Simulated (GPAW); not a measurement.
Runs of GPAW 26.7.0 on MgS. Symmetry: P6_3mc, No. 186, hexagonal system. Conventional cell: a = 4.035 Å, b = 4.035 Å, c = 6.432 Å, α = 90.00°, β = 90.00°, γ = 120.00°. S (site symmetry 3m) has 4 Mg at 2.45 to 2.47 Å as nearest neighbours. Mg (site symmetry 3m) is surrounded by 4 S at 2.45 to 2.47 Å. The cell comes from a database or a generator and needn't be the stable form of this composition.

```csv
task,level,potentials or basis,cell,k mesh,cutoff (eV),smearing,maxiter,optimizer,fmax,max steps,convergence,mesh quality,gap on the mesh (eV),pressure (GPa),relaxed volume (Å³/atom),largest force (eV/Å)
relaxation of cell and atoms,RPBE,"the program's PAW data sets (release 1.2.1) made for this functional, pw",relaxed,6 × 6 × 3,800,fermi-dirac 0.05 eV,150,BFGS,0.02 eV/Å,60,density=1e-05 forces=0.0001,not flagged,3.44,-0.1,23.81,-
single point,PBEsol,"PAW data sets generated in the run's folder for this functional, pw",as given,6 × 6 × 4,600,fermi-dirac 0.05 eV,120,-,-,-,default,not flagged,3.27,-0.3,-,(a)
relaxation of cell and atoms,PBEsol,"PAW data sets generated in the run's folder for this functional, pw",relaxed,6 × 6 × 3,800,fermi-dirac 0.05 eV,150,BFGS,0.02 eV/Å,60,density=1e-05 forces=0.0001,not flagged,(b),-0.1,22.61,0.01
dielectric tensor,PBEsol,"PAW data sets generated in the run's folder for this functional, pw",as given,6 × 6 × 4,600,fermi-dirac 0.001 eV,150,-,-,-,-,not flagged,3.27,-,-,-
```

Alike in all rows: no spin polarisation.

**Question.** Estimate the missing entries.

**Answer.** (a) 0.05; (b) 3.29.

Caveats: the real-space grid changes only in steps as the cell moves (some runs); the cutoff is short for stress and forces, so pressures can be off by a GPa or more (some runs); the long-wavelength limit can be off by a per cent or two (some runs); an odd mesh through Γ misses points on the zone boundary, where band edges often lie (some runs).

Time and hardware: 4 timed runs behind this (inputs of 4 atoms) needed 34 s to 17 min of wall time each, on one thread of Arm Neoverse V1 or Arm Neoverse V2. Of these: PBEsol single point, 34 s; PBEsol cell relaxation, 1.9 min; RPBE cell relaxation, 3.8 min. This isn't a like-for-like benchmark. The hosts were shared, so the times are rough.
